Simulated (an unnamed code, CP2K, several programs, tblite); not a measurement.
Energy against volume for Al2O3 (started from an entry of an open crystallographic database), at fixed shape and fractional coordinates, computed by several methods (PBE and r2SCAN, where shown, with plane waves in the unnamed code); the cell shown is that of r2SCAN. With free coordinates or axes held, a curve is too stiff, and on another method's shape its minimum isn't the method's own volume. It is trigonal, R-3c (No. 167); conventional cell a = 4.759 Å, c = 12.995 Å, 8.50 Å³ an atom. Al is surrounded by 6 O at 1.86–1.97 Å; O is surrounded by 4 Al at 1.86–1.97 Å. The values are computed, spin-unpolarised, and not measurements. Energies count from each curve's lowest point; fits are third-order Birch-Murnaghan.

```
CELL_PARAMETERS angstrom
2.37932 1.37370 4.33179
-2.37932 1.37370 4.33179
0.00000 -2.74740 4.33179
ATOMIC_POSITIONS crystal
Al 0.35191 0.35191 0.35191
Al 0.14809 0.14809 0.14809
Al 0.64809 0.64809 0.64809
Al 0.85191 0.85191 0.85191
O 0.55637 0.94363 0.25000
O 0.25000 0.55637 0.94363
O 0.94363 0.25000 0.55637
O 0.44363 0.05637 0.75000
O 0.75000 0.44363 0.05637
O 0.05637 0.75000 0.44363
```

PBE/SZV (CP2K), on the shape of the cell shown:
```csv
V (Å³/atom),E (meV/atom)
7.476,435.54
7.985,228.85
8.495,99.19
9.005,27.59
9.514,0.00
```
The lowest point is an end point, so the minimum isn't bracketed.

GFN1-xTB (tblite), on the shape of the cell shown, as a cluster of 120 atoms at the zone centre:
```
V (Å³/atom)  E (meV/atom)
      7.476        664.98
      7.985        388.84
      8.495        199.71
      9.005         75.42
      9.514          0.00
```
This method gives a far smaller gap than DFT, or none.
The lowest point is an end point, so the minimum isn't bracketed.

r2SCAN, on the shape of its own relaxed cell:
```tsv
V (Å³/atom)	E (meV/atom)
7.985	27.29
8.240	6.50
8.495	0.00
8.750	5.81
9.005	22.24
```
V₀ = 8.50 Å³ an atom and B₀ = 257 GPa.

PBE/DZVP (CP2K), on the shape of the cell shown:
```
V (Å³/atom)  E (meV/atom)
      7.476        163.62
      7.985         49.03
      8.495          0.07
      9.005          0.00
      9.514         36.46
```
V₀ = 8.74 Å³ an atom and B₀ = 227 GPa.

GFN2-xTB (tblite), on the shape of the cell shown, as a cluster of 120 atoms at the zone centre:
```tsv
V (Å³/atom)	E (meV/atom)
7.476	186.26
7.985	65.52
8.495	9.55
9.005	0.00
9.514	24.21
```
V₀ = 8.87 Å³ an atom and B₀ = 199 GPa.

Wall-clock times, where recorded: r2SCAN single point in the unnamed code (5 runs, 10 atoms), 6.8 to 7.7 s each on 2 threads. They ran on Arm Neoverse V1. Each time covers all that its run computed. The hosts were shared with other jobs. The unnamed code was a development build.
